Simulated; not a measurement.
A generator proposed this cell of CdS.

```cif
data_structure
_symmetry_space_group_name_H-M 'P 1'
_symmetry_Int_Tables_number 1
_cell_length_a 3.5686
_cell_length_b 3.5686
_cell_length_c 3.4945
_cell_angle_alpha 90.000
_cell_angle_beta 90.000
_cell_angle_gamma 120.000
_cell_volume 38.54
loop_
_atom_site_label
_atom_site_type_symbol
_atom_site_fract_x
_atom_site_fract_y
_atom_site_fract_z
_atom_site_occupancy
Cd1 Cd 0.33333 0.66667 0.50000 1
S1 S 0.00000 0.00000 0.00000 1
```

Theory: DFT PBE, scalar-relativistic, plane waves, PAW. Cutoff 420 eV; k points 6×6×6 on the computed 2-atom cell (Γ-centred); Gaussian smearing, width 0.10 eV; no spin polarisation.

Formation energies are uncorrected and refer to the elements' standard structures at the same level.

Question: How far from equilibrium is it?

Answer: The pressure is 7.8 GPa (the mean over three directions, positive in compression), the largest force is 0.00 eV/Å (symmetry fixes the atoms), and the energy is −0.26 eV/atom against the elements. The shortest distance is 2.70 Å.

Question: Is it a good guess?

Answer: A fair one: relaxing gains under 0.1 eV/atom (the start's value is from the coarse mesh, so the gain is rough) in 9 ionic steps and ends at −0.33 eV/atom on the finer mesh. The symmetry stays P-6m2 (No. 187). The end has the tungsten carbide type. The volume per atom grows by 11.1 %, from 19.3 to 21.4 Å³. The shortest distance goes from 2.70 Å (Cd–S) to 2.78 Å (Cd–S). Conventional cell: a = 3.788 Å, c = 3.445 Å. Cd has 6 S at 2.78 Å; around S lie 6 Cd at 2.78 Å.

The last run used an 18×18×16 mesh (in the run's order of axes) for its 2-atom cell and Gaussian smearing of 0.10 eV. The reference form of S is held partly by dispersion forces, which this level lacks. The relaxation can't lower the symmetry of the start, and the grade says only how near the guess is to its own end. A structure relaxed within its symmetry needn't be a true minimum. Another cell of CdS relaxed alike, in P6_3mc (a cell as deposited in COD), lies 0.33 eV/atom lower, so this cell isn't the stable form at this level.

Wall-clock times, where recorded: PBE single point (2 atoms), 8.1 s; PBE cell relaxation (3 runs, 2 to 4 atoms), 35 s to 4 min each. They ran on one thread of Intel Xeon at 2.5 GHz (Skylake/Cascade Lake). Launch command: `dft run input.yaml --threads 1 --pin off --max-ram 2560MiB --backend cpu --events-out ev --progress --plain --runs-dir out`. This isn't a like-for-like benchmark. The hosts were shared with other jobs. The program was a development build.
